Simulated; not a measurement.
## NbPd$_{2}$ under strain

Level of theory: DFT PBE, scalar-relativistic, plane waves, PAW. Run with 420 eV cutoff, 12×10×4 k-mesh, Gaussian smearing of 0.10 eV, no spin polarisation.

The relaxed crystal:

```yaml
crystal:
  lattice:
    - [2.84919, 0.00000, 0.00000]
    - [0.00000, 3.95256, 0.00000]
    - [0.00000, 0.00000, 8.46575]
  atoms:
    - { symbol: Nb, position: [0.00000, 0.00000, 0.00000] }
    - { symbol: Nb, position: [0.50000, 0.50000, 0.50000] }
    - { symbol: Pd, position: [0.00000, 0.00000, 0.66592] }
    - { symbol: Pd, position: [0.50000, 0.50000, 0.83408] }
    - { symbol: Pd, position: [0.50000, 0.50000, 0.16592] }
    - { symbol: Pd, position: [0.00000, 0.00000, 0.33408] }
```

Deformation: uniaxial strain along c, with the lengths of a and b and the atoms relaxed and the angles held, all within the symmetry that the strain leaves. Energies are extrapolated to zero smearing. On this cell's mesh the reference holds a stress of up to 0.22 GPa.

| strain (%) | ΔE (meV/atom) | a (Å) | b (Å) | c (Å) |
| --- | --- | --- | --- | --- |
| -3.0 | 10.3 | 2.837 | 4.041 | 8.212 |
| -2.0 | 4.1 | 2.839 | 4.015 | 8.296 |
| -1.0 | 0.8 | 2.841 | 3.989 | 8.381 |
| +0.0 | 0.0 | 2.849 | 3.953 | 8.466 |
| +1.0 | 1.2 | 2.845 | 3.934 | 8.550 |
| +2.0 | 4.3 | 2.848 | 3.907 | 8.635 |

Task: What stiffness (1/V) d²E/dε² at zero strain does a cubic fit over all points give?

Result: A cubic fit gives (1/V) d²E/dε² = 214 GPa at zero strain (Young's modulus along this axis, angles held).

Task: How does the free axis a answer a small strain?

Result: Between the innermost points its strain is 0.09 times the applied one.

Wall time of the runs with 6 atoms in the input, where recorded: PBE single point, 34 s; PBE cell relaxation (5 runs), 84 to 98 s each. They ran on one thread (processor not recorded). This isn't a like-for-like benchmark. The program was a development build.
